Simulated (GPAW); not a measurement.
Runs of GPAW 26.7.0 on ZnS. It takes space group F-43m (No. 216, cubic). Conventional cell: a = 5.404 Å, b = 5.404 Å, c = 5.404 Å, α = 90.00°, β = 90.00°, γ = 90.00°. Around Zn (site symmetry -43m) lie 4 S at 2.34 Å. S (site symmetry -43m) has 4 Zn at 2.34 Å as nearest neighbours. 

| task | level | potentials or basis | cell | k mesh | older calculator (legacy_gpaw) | band path | band points | eigensolver | optimizer | gap on the mesh (eV) | V0 of scaled cells (Å³/atom) | B0 (GPa) |
| --- | --- | --- | --- | --- | --- | --- | --- | --- | --- | --- | --- | --- |
| band structure | optB88-vdW | GPAW PAW data sets (gpaw-data 1.2.1), pw | as given | 7 × 7 × 7 | yes | GXWKGLUWLK,UX | 80 | - | - | (a) | - | - |
| relaxation of cell and atoms | BLYP+D3(BJ) | PAW data sets generated in the run's folder for this functional, pw | relaxed to 10 GPa | 9 × 9 × 9 | - | - | - | davidson | BFGS | 2.68 | - | - |
| equation of state | BLYP+D3 | PAW data sets generated in the run's folder for this functional, pw | as given | 7 × 7 × 7 | - | - | - | davidson | - | - | 19.59 | (b) |
| equation of state | PBE+D3(BJ) | GPAW PAW data sets (gpaw-data 1.2.1), pw | as given | 7 × 7 × 7 | - | - | - | - | - | - | 19.44 | 77 |

Alike in all rows: no spin polarisation; cutoff (eV) 600; smearing fermi-dirac 0.05 eV.

Problem. Fill in the values left out.

Solution. (a) 2.12; (b) 81.

Caveats: the PAW data sets were made with another functional, which shifts forces and pressure a little (some runs); the real-space grid changes only in steps as the cell moves (some runs).

Wall times with 2 atoms in the input: BLYP+D3(BJ) cell relaxation, 53 s; optB88-vdW band structure, 70 s; BLYP+D3 equation of state, 76 s; PBE+D3(BJ) equation of state, 86 s. They ran on one thread of Arm Neoverse V1 or Arm Neoverse V2. This isn't a like-for-like benchmark. The hosts were shared with other jobs, which can slow a run.
